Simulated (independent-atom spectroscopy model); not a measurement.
**Ion backscattering of Al₃BC**

Material: Al₃BC, density 2.862 g/cm³ (from a DFT-relaxed cell). Simulated ion backscattering from a thin film (Rutherford cross sections with L'Ecuyer screening, mean atomic weights, no energy loss or resonances); ideal resolution, and atoms about as light as the ion give no peak.

Input settings:

```yaml
task: "rbs"
elements: ["Al", "B", "C"]
counts: [3, 1, 1]
density: 2.862   # g/cm^3
ion: "He"
ion_energy: 2.3   # MeV
scattering_angle: 150   # deg
```

Conditions: 2.3 MeV ⁴He ions, scattering angle 150°.

| energy (keV) | assignment | relative intensity | kinematic factor | cross section (b/sr) |
| --- | --- | --- | --- | --- |
| 537 | B | 4.0 | 0.2334 | 0.0217 |
| 629 | C | 6.0 | 0.2736 | 0.0329 |
| 1316 | Al | 100.0 | 0.5724 | 0.183 |

Task: How do the shares of the listed intensity compare with the atomic fractions?

Result: Al: 90.9 % of the intensity, 60.0 % of the atoms; C: 5.5 % of the intensity, 20.0 % of the atoms; B: 3.6 % of the intensity, 20.0 % of the atoms. The Rutherford cross section grows roughly as Z².
